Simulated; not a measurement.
**BRh: a faulty run and its cure**

Intended: BRh, PBE, plane waves and PAW. The input:

```yaml
crystal:
  lattice:
    - [3.3770702812, 0.0, 0.0]
    - [-1.6885351406, 2.9246286539, 0.0]
    - [0.0, 0.0, 4.09568486]
  atoms:
    - { symbol: B, position: [0.0, 0.0, 0.0] }
    - { symbol: B, position: [0.0, 0.0, 0.5] }
    - { symbol: Rh, position: [0.6666666667, 0.3333333333, 0.75] }
    - { symbol: Rh, position: [0.3333333333, 0.6666666667, 0.25] }
basis:
  ecutwfc: 420
kpoints:
  mp_grid: { grid: [15, 15, 10] }
hamiltonian:
  xc: pbe
scf:
  occupations: { method: gaussian, width: 0.1 }
output:
  forces: true
  stress: true
  eigenvalues: true
  force: true
```

From the log:

```text
Error: YAML parse error: error: line 23 column 3: unknown field `force`, expected one of write_density, write_potential, write_potential_components, volumetric_format, write_bands, fatbands, populations, hubbard, elf, band_densities, bader, dos, optics, efg, charged_corrections, wannier …
  --> <input>:23:3
   |
21 |   stress: true
22 |   eigenvalues: true
23 |   force: true
   |   ^ unknown field `force`, expected one of write_density, write_potential, write_potential_components, volumetric_format, write_bands, fatbands, populations, hubbard, elf, band_densities, bader, dos, optics, efg, charged_corrections, wannier, polarization, topological_invariants, transmission …
24 | checkpoint: { write: ck, compress: false, write_wavefunctions: fals…
   |
```

Problem. Why did this happen?

Solution. The fault is a key that the program doesn't know. The parser takes only the keys that it knows. The cure is the key removed, its setting being given under the right name.

Mended input, as a difference:

```diff
 output:
-  force: true
```

The mended run converges, with no gap, a pressure of 3.36 GPa.